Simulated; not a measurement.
Debugging a scan of one input key of YCI, space group C2/m (the Python package of the program (0.2.0)).

Contents of `yci.cif`:
```cif
data_YCI
_cell_length_a 4.074685
_cell_length_b 4.074685
_cell_length_c 10.412000
_cell_angle_alpha 92.62307
_cell_angle_beta 92.62307
_cell_angle_gamma 56.63961
_symmetry_space_group_name_H-M 'P 1'
_symmetry_Int_Tables_number 1
loop_
_symmetry_equiv_pos_as_xyz
'x, y, z'
loop_
_atom_site_label
_atom_site_type_symbol
_atom_site_fract_x
_atom_site_fract_y
_atom_site_fract_z
Y1 Y    0.147000    0.147000    0.136000
Y2 Y    0.853000    0.853000    0.864000
C3 C    0.423660    0.423660    0.030600
C4 C    0.576340    0.576340    0.969400
I5 I    0.170700    0.170700    0.667600
I6 I    0.829300    0.829300    0.332400
```

`edit_yci.py`
```python
"""Editing single keys of the input for YCI."""

import dft as az
from ase.io import read
import pandas as pd

XC = "pbesol"
DISPERSION = "d4"
KGRID = (6, 6, 2)


def main() -> None:
    atoms = read("yci.cif")
    structure = az.Crystal.from_ase(atoms)

    setup = (
        structure.calculation()
        .functional(XC, dispersion=DISPERSION)
        .basis(41 * az.Ry)
        .kpoints(*KGRID)
        .occupations(az.OccupationsMethod.FIXED)
        .band_table()
    )
    typed = setup.input()
    rows = []
    for value in [4, 6, 9]:
        edited = typed.set(az.key.basis.ecutrho_ratio, value)
        data = az.Session.from_dict(edited).plan().execute().report
        rows.append((value, data["free_energy_ev"], data["n_iterations"], len(data["eigenvalues_ev"][0]) if "eigenvalues_ev" in data else 0))
    print(pd.DataFrame(rows, columns=["density ratio", "F eV", "iterations", "bands listed"]).round(4).to_string(index=False))


if __name__ == "__main__":
    main()
```

Running `python edit_yci.py` prints:
```text
RunWarning: iter 1: σ=0 fill of 32 bands saw a band overlap (occupied 9.6767 eV > unoccupied 9.1539 eV) — on an unconverged iterate often a transient of an unconverged empty band; one that stands at the close is told there (band_overlap_at_count); if the run fails to converge, the spectrum is likely genuinely metallic at σ=0 — use a smearing of finite width or the tetrahedron method (which not every kind of run takes: see the entry of scf.occupations.method in the input reference), with at [...]
RunWarning: the bands overlap at the fill by count (32 filled at each k-point of a channel): the highest filled level, 9.636665 eV at k-index 23, stands 0.5373 eV over the lowest empty one, 9.099408 eV at k-index 17, so that a fill of the lowest levels lies lower and no gap is reported. A metal, or a carrier in a host's bands, wants a smearing of finite width or the tetrahedron method (`scf.occupations.method`). A defect's level that its images broaden is meant whole, and this fill is then the [...]
 density ratio        F eV  iterations  bands listed
             4 -22954.4083           7            39
             6 -22954.4083           7            39
             9 -22954.4083           7            39
```
(Warnings from the package without file and line, shortened, repeats left out.)

No error stopped it. What is wrong with the input all the same?

The fault: fixed occupations, though the bands overlap at this level of theory. The correction:

```diff
--- before
+++ after
@@ -9,2 +9,4 @@
 KGRID = (6, 6, 2)
+SMEARING = "fermi_dirac"
+SIGMA = 0.1
 
@@ -20,3 +22,3 @@
         .kpoints(*KGRID)
-        .occupations(az.OccupationsMethod.FIXED)
+        .occupations(SMEARING, width=SIGMA)
         .band_table()
```

The mended script runs so:

```console
$ python edit_yci.py
 density ratio        F eV  iterations  bands listed
             4 -22954.5105           7            39
             6 -22954.5105           7            39
             9 -22954.5105           7            39
```

Reading the output:
- Total energies depend on the potentials; only differences at equal settings carry meaning. A total without «per atom» is that of the cell as typed.
- Dispersion corrections can be off by several per cent in the lattices of metals, and by several GPa in the pressure at a fixed cell.
- The mesh is modest for a metal, so energies can be off by several to tens of meV an atom and pressures by half a GPa or more; differences at equal mesh fare better.
- The starting cell is as deposited in a crystallographic database; the results hold for this polymorph, which needn't be the stable one.
- Wall time of the script: 39 s on 1 thread of Arm Neoverse V1, on a shared host, peak memory 0.83 GiB.
